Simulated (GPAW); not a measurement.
# Ti (P6_3/mmc) in GPAW: a series of runs, part 2 of 2

GPAW 26.7.0. Earlier steps stand in the parts before.

**4. Equation of state, LDA**

File run.py:

```python
from ase.eos import EquationOfState
from ase.io import Trajectory
from ase.spacegroup import crystal
from ase.units import GPa
from gpaw import GPAW, PW, setup_paths

setup_paths.insert(0, '.')

# Ti 2c
atoms = crystal(['Ti'],
                basis=[[0.6666666667, 0.3333333333, 0.75]],
                spacegroup=194, setting=1,  # P6_3/mmc
                cellpar=[2.95, 2.95, 4.68, 90.0, 90.0, 120.0],
                primitive_cell=True)

traj = Trajectory('eos.traj', 'w')
volumes, energies = [], []
for x in [0.94, 0.96, 0.98, 1.0, 1.02, 1.04, 1.06]:
    a = atoms.copy()
    a.set_cell(atoms.cell * x**(1 / 3), scale_atoms=True)
    calc = GPAW(mode=PW(600),
                xc='LDA',
                kpts={'size': (7, 7, 4), 'gamma': True},
                occupations={'name': 'fermi-dirac', 'width': 0.05},
                nbands=24,
                convergence={'density': 1e-05, 'energy': 1e-05},
                maxiter=150,
                txt=f'eos-{x:.2f}.txt')
    a.calc = calc
    energies.append(a.get_potential_energy(force_consistent=True))
    volumes.append(a.get_volume())
    p = -a.get_stress()[:3].mean() / GPa
    calc.write(f'eos-{x:.2f}.gpw')
    traj.write(a)
    print(f'{x:.2f} {volumes[-1]:10.4f} A^3 {energies[-1]:14.6f} eV {p:9.3f} GPa', flush=True)

v0, e0, B = EquationOfState(volumes, energies, eos='birchmurnaghan').fit()
print(f'V0 = {v0:.4f} A^3, E0 = {e0:.6f} eV, B0 = {B / GPa:.2f} GPa')
```

Potentials or basis: PAW data sets generated in the run's folder for this functional, pw.

On the command line:

```bash
> gpaw-setup -f LDA Ti
> OMP_NUM_THREADS=1 python run.py
```

The program printed:

```text
__  _  _
 | _ |_)|_||  |
 |__||  | ||/\| - 26.7.0

Input parameters:
  mode=PW(ecut=600.0),
  convergence={'density': 1e-05, 'energy': 1e-05},
  kpts=MonkhorstPack(size=(7, 7, 4), gamma=True),
  maxiter=150,
  nbands=24,
  occupations=Occupations(name='fermi-dirac', width=0.05),
  xc=XC(name='LDA')

Diagonalizing LCAO Hamiltonian
Converting LCAO to pw mode

          Ti

        Ti

Atoms  # Å, Bohr magnetons
|   | symbol |         x |        y |        z |    initial magnetic moments |
|---|--------|-----------|----------|----------|-----------------------------|
| 0 |     Ti |  1.444890 | 0.834207 | 3.438347 | ( 0.0000,  0.0000,  0.0000) |
| 1 |     Ti | -0.000000 | 1.668415 | 1.146116 | ( 0.0000,  0.0000,  0.0000) |

Unit cell  # Å
| periodic |         x |        y |        z |  lengths |     angles |
[... 135 lines left out ...]
|iter:   4| |  -14.915419 | -3.30 | -1.99 |
|iter:   5| |  -14.917434 | -3.70 | -2.31 |
|iter:   6| |  -14.917488 | -5.44 | -3.32 |
|iter:   7| |  -14.917497c| -6.14 | -3.80 |
|iter:   8| |  -14.917498c| -6.91 | -4.16 |
|iter:   9| |  -14.917498c| -7.66c| -4.83 |
|iter:  10| |  -14.917498c| -8.32c| -5.47c|

Converged in 10 steps
Energy contributions relative to reference atoms: (reference = -46347.898106)

Energy contributions:
  Kinetic:          11.679837
  Coulomb:         -10.611931
  Zero:             -0.003700
  External:          0.000000
  Xc:              -15.971128
  Entropy:          -0.021151
  Spinorbit:         0.000000
  ----------------------------
  Free energy:     -14.928074
  Extrapolated:    -14.917498

dipole moment: (0.000000, 0.000000, 0.000000)  # |e|*Ang

Fermi level: 8.800
Eigenvalues  # (at kpt = [0.000, 0.000, 0.000])
| band index |      eig [eV] | occ [0-2] |
|------------|---------------|-----------|
|          0 |       -47.422 |     2.000 |
|        ... |               |           |
|          2 |       -24.400 |     2.000 |
|          3 |       -23.650 |     2.000 |
|          4 |       -23.650 |     2.000 |
|          5 |       -23.553 |     2.000 |
|          6 |       -23.531 |     2.000 |
|          7 |       -23.531 |     2.000 |
[... 8 lines left out ...]
|         16 |        10.424 |     0.000 |
|         17 |        10.424 |     0.000 |
|        ... |               |           |
|         23 |        26.561 |     0.000 |

No gap
No difference between direct/indirect transitions

Stress tensor  # eV/Ang^3
|         x |         y |        z |
|-----------|-----------|----------|
|  0.024726 | -0.000000 | 0.000000 |
| -0.000000 |  0.024726 | 0.000000 |
|  0.000000 |  0.000000 | 0.022165 |

# Writing to eos-0.94.gpw (mode='')
```

stdout:

```text
0.94    33.1549 A^3     -14.928074 eV    -3.825 GPa
0.96    33.8604 A^3     -14.910047 eV    -6.165 GPa
0.98    34.5658 A^3     -14.882028 eV    -8.287 GPa
1.00    35.2712 A^3     -14.845422 eV   -10.214 GPa
1.02    35.9766 A^3     -14.799961 eV   -11.953 GPa
1.04    36.6821 A^3     -14.747635 eV   -13.526 GPa
1.06    37.3875 A^3     -14.688542 eV   -14.946 GPa
<dir> UserWarning: The minimum volume of your fit is not in your volumes.  You may not have a minimum in your dataset!
  warnings.warn(
V0 = 32.3864 A^3, E0 = -14.935079 eV, B0 = 128.00 GPa
```

eos-1.00.txt:

```text
SCF iterations
|iter     | |      energy | eigst |  dens |
|---------|-|-------------|-------|-------|
|iter:   1| |  -15.295514 | -0.05 |       |
|iter:   2| |  -15.188904 | -2.43 | -1.24 |
|iter:   3| |  -14.831087 | -1.32 | -1.29 |
|iter:   4| |  -14.833432 | -3.27 | -1.98 |
|iter:   5| |  -14.835256 | -3.69 | -2.30 |
[... 34 lines left out ...]
|          7 |       -24.390 |     2.000 |
[... 8 lines left out ...]
|         16 |         9.630 |     0.000 |
|         17 |         9.630 |     0.000 |
|        ... |               |           |
|         23 |        25.436 |     0.000 |

No gap
No difference between direct/indirect transitions

Stress tensor  # eV/Ang^3
|         x |         y |         z |
|-----------|-----------|-----------|
|  0.064608 | -0.000000 |  0.000000 |
| -0.000000 |  0.064608 | -0.000000 |
|  0.000000 |  0.000000 |  0.062038 |

# Writing to eos-1.00.gpw (mode='')
```

Results:

```
Equilibrium volume                        : 16.19 Å³/atom (rough: see the caveat)
Bulk modulus at fixed shape and positions : 128 GPa (rough)
```

Energy against volume, from the lowest point:
| volume (Å³/atom) | energy (meV/atom) |
| --- | --- |
| 16.577 | 0.00 |
| 16.930 | 9.01 |
| 17.283 | 23.02 |
| 17.636 | 41.33 |
| 17.988 | 64.06 |
| 18.341 | 90.22 |
| 18.694 | 119.77 |

Caveat: the minimum lies near or beyond the end of the volumes run; the cell was scaled at fixed shape and fractional positions, which overstates the stiffness of a crystal with free parameters, most of all of layers and chains.

**5. Band structure, C09-vdW**

File run.py:

```python
from ase import Atoms
from ase.dft.bandgap import bandgap
from ase.io import write
from gpaw import GPAW, PW

atoms = Atoms(['Ti', 'Ti'],
              cell=[[2.95, 0.0, 0.0],
                    [-1.475, 2.5547749412, 0.0],
                    [0.0, 0.0, 4.68]],
              scaled_positions=[[0.6666666667, 0.3333333333, 0.75],
                                [0.3333333333, 0.6666666667, 0.25]],
              pbc=True)

calc = GPAW(mode=PW(600),
            xc={'name': 'C09-vdW', 'backend': 'libvdwxc'},
            kpts={'size': (7, 7, 4), 'gamma': True},
            occupations={'name': 'fermi-dirac', 'width': 0.05},
            nbands=24,
            convergence={'density': 1e-05, 'energy': 1e-05},
            maxiter=150,
            txt='gpaw.txt')
atoms.calc = calc
energy = atoms.get_potential_energy()
forces = atoms.get_forces()
calc.write('gs.gpw')
write('result.traj', atoms)
print(f'Energy: {energy:.6f} eV')
print('Forces (eV/A):')
print(forces.round(4))
print('Fermi level:', round(calc.get_fermi_level(), 4), 'eV')
print(f'Gap: {bandgap(calc)[0]:.4f} eV, direct: {bandgap(calc, direct=True)[0]:.4f} eV')

path = atoms.cell.bandpath('GMKGALHA,LM,KH', npoints=100, eps=1e-4)
bs_calc = calc.fixed_density(kpts=path, symmetry='off', nbands=35,
                             convergence={'bands': 'CBM+6.0', 'eigenstates': 1e-6}, txt='bands.txt')
bs = bs_calc.band_structure()
bs.write('bs.json')
print(f'Gap on the path: {bandgap(bs_calc)[0]:.4f} eV')
```

Potentials or basis: GPAW PAW data sets (gpaw-data 1.2.1), pw.

On the command line:

```bash
> OMP_NUM_THREADS=1 python run.py
```

It converged, with:

```
Free energy             : 19.0416 eV
Band gap along the path : none (metal or under the smearing width)
```

Levels at the corners of the path, in eV from the Fermi level:
```tsv
point	band 10	band 11	band 12	band 13	band 14	band 15
Γ	-2.68	0.68	0.70	0.70	0.81	1.18
M	-2.17	-1.86	-0.67	0.43	0.56	1.09
K	-1.42	-1.42	-1.33	0.17	0.17	1.40
Γ	-2.68	0.68	0.70	0.70	0.81	1.18
A	-4.34	0.03	0.03	0.61	0.61	0.61
L	-2.54	-0.85	-0.85	1.25	1.25	1.64
H	-1.27	-1.10	-1.10	-0.28	-0.28	1.58
A	-4.34	0.03	0.03	0.61	0.61	0.61
L	-2.54	-0.85	-0.85	1.25	1.25	1.64
M	-2.17	-1.86	-0.67	0.43	0.56	1.09
K	-1.42	-1.42	-1.33	0.17	0.17	1.40
H	-1.27	-1.10	-1.10	-0.28	-0.28	1.58
```

Caveat: the PAW data sets were made with another functional, which shifts forces and pressure a little.
